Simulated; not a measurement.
# How much do the gradients of K2AlH2OF5 depend on the method?

Cell: a Materials Project structure (computed, not necessarily an observed phase), taken as it stands.

```cif
data_K2AlH2OF5
_symmetry_space_group_name_H-M 'Cmcm'
_symmetry_Int_Tables_number 63
_cell_length_a 9.4244
_cell_length_b 8.1060
_cell_length_c 7.6090
_cell_angle_alpha 90.000
_cell_angle_beta 90.000
_cell_angle_gamma 90.000
loop_
_atom_site_label
_atom_site_type_symbol
_atom_site_symmetry_multiplicity
_atom_site_Wyckoff_symbol
_atom_site_fract_x
_atom_site_fract_y
_atom_site_fract_z
K K 8 g 0.2895 0.7867 0.2500
Al Al 4 a 0.0000 0.0000 0.5000
H H 8 f 0.5000 0.1080 0.1481
O O 4 c 0.5000 0.0329 0.2500
F13 F 4 c 0.5000 0.4944 0.7500
F15 F 8 e 0.8090 0.0000 0.0000
F19 F 8 f 0.5000 0.2759 0.0023
```

One atom of each set is listed; the run and its k-mesh use a cell of 22 atoms with edges of 6.22, 6.22, 7.61 Å.

First run. Method: Kohn–Sham DFT, PBE, plane waves and PAW, scalar-relativistic, 420 eV cutoff, Γ-centred 4×4×3 k-points, Fermi–Dirac smearing 0.02 eV.

```json
{"site": "K", "V_zz (10²¹ V/m²)": "-0.44", "η": "0.95"}
{"site": "Al", "V_zz (10²¹ V/m²)": "2.76", "η": "0.29"}
{"site": "H", "V_zz (10²¹ V/m²)": "3.46", "η": "0.11"}
{"site": "O", "V_zz (10²¹ V/m²)": "-13.29", "η": "0.87"}
{"site": "F13", "V_zz (10²¹ V/m²)": "11.06", "η": "0.01"}
{"site": "F15", "V_zz (10²¹ V/m²)": "6.08", "η": "0.09"}
{"site": "F19", "V_zz (10²¹ V/m²)": "6.97", "η": "0.16"}
```

Second run. The same atoms and settings, except that the functional is LDA.

Task: Given the first result, estimate the second.

Result: 

| site | V_zz | η | change of V_zz |
| --- | --- | --- | --- |
| K | -0.38 | 0.83 | +0.06 |
| Al | 2.76 | 0.29 | 0.00 |
| H | 3.51 | 0.10 | +0.05 |
| O | -12.35 | 0.89 | +0.94 |
| F13 | 10.98 | 0.01 | -0.08 |
| F15 | 5.92 | 0.09 | -0.16 |
| F19 | 6.84 | 0.17 | -0.13 |

The largest change of V_zz is on O, from -13.29 to -12.35. In per cent, |V_zz| changes by 0 on Al, +2 on H, -7 on O, -3 to -1 on F (all sites that start above 0.5).

The lattice is static: at room temperature water may turn and average the couplings of its hydrogen.
For the second run: At this cell the LDA pressure is -5 GPa, so with LDA the cell would shrink if it were relaxed. The largest force is 0.4 eV/Å, so the atoms aren't at the calculated equilibrium and relaxing them would move these values.

Timing: of two timed runs behind this (inputs of 22 atoms), the shorter needed 27 s of wall time and the longer 29 s, on one thread of Intel Xeon Platinum 8375C (Ice Lake). Launch command: `dft run input.yaml --threads 1 --pin off --max-ram 2560MiB --backend cpu --events-out ev --progress --plain --runs-dir out`. The hosts were shared, so the times are rough. The program was a development build.
